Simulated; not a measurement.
# Rb2TiSi3O9 — ¹⁷O NMR of the central transition

Cell: a computed structure from the Materials Project (it need not be an observed phase).

Space group P6_3/m (No. 176); a = 7.0022, c = 10.1043 Å, γ = 120.00°.

```csv
site,Wyckoff,site symmetry,x,y,z
Rb,4f,3..,0.6667,0.3333,0.9400
Ti,2b,-3..,0.0000,0.0000,0.0000
Si,6h,m..,0.7616,0.1405,0.2500
O13,12i,1,0.2076,0.9601,0.8870
O25,6h,m..,0.0845,0.5856,0.7500
```

One atom of each set is listed.

All values are calculated (DFT, r2SCAN, plane waves and PAW, scalar-relativistic, 500 eV cutoff, Γ-centred 4×4×3 k-points, Fermi–Dirac smearing 0.02 eV), not measured.

¹⁷O has I = 5/2 and Q = -25.58 mb (Pyykkö 2018); at 28.2 T its Larmor frequency is ν₀ = 162.8 MHz. Only the quadrupole interaction is simulated: positions count from each site's isotropic chemical shift, and J coupling is left out, as are shift anisotropy and dipolar coupling, which fast spinning averages.

Q: What does the ¹⁷O spectrum (fast magic-angle spinning) show for each site?

A: 

| site | first shell | C_Q (MHz) | η | P_Q (MHz) | δ_QIS (ppm) | breadth (kHz) |
| --- | --- | --- | --- | --- | --- | --- |
| O13 | 1 Si at 1.62 Å, 1 Ti at 1.98 Å, angle 146°; also 2 Rb at 3.01–3.14 Å | -3.74 | 0.08 | 3.74 | -3.17 | 1.13 |
| O25 | 2 Si at 1.66–1.68 Å, angle 134°; also 2 Rb at 3.19 Å | -5.04 | 0.39 | 5.16 | -6.04 | 2.27 |

δ_QIS = −(ν_Q²/30ν₀²)[I(I+1) − 3/4](1 + η²/3) × 10⁶ ppm with ν_Q = 3|C_Q|/[2I(2I−1)]; it falls as 1/B₀² in ppm, and the breadth as 1/B₀ in kHz.

At O13 V_zz points along the shorter of its two bonds, to Si (within 8°). At O25 V_zz runs parallel to the line that joins its two neighbours (within 1°).

At this cell the principal stresses reach 5 GPa in size with r2SCAN, which can matter for small gradients. The largest force is 0.4 eV/Å, so the atoms aren't at the calculated equilibrium and relaxing them would move these values.

The run behind this (30 atoms in its input) took 87 s on one thread of Arm Neoverse V2. Command: `dft run input.yaml --threads 1 --pin off --max-ram 2560MiB --backend cpu --events-out ev --progress --plain --runs-dir out`. The host was shared with other jobs. The program was a development build.
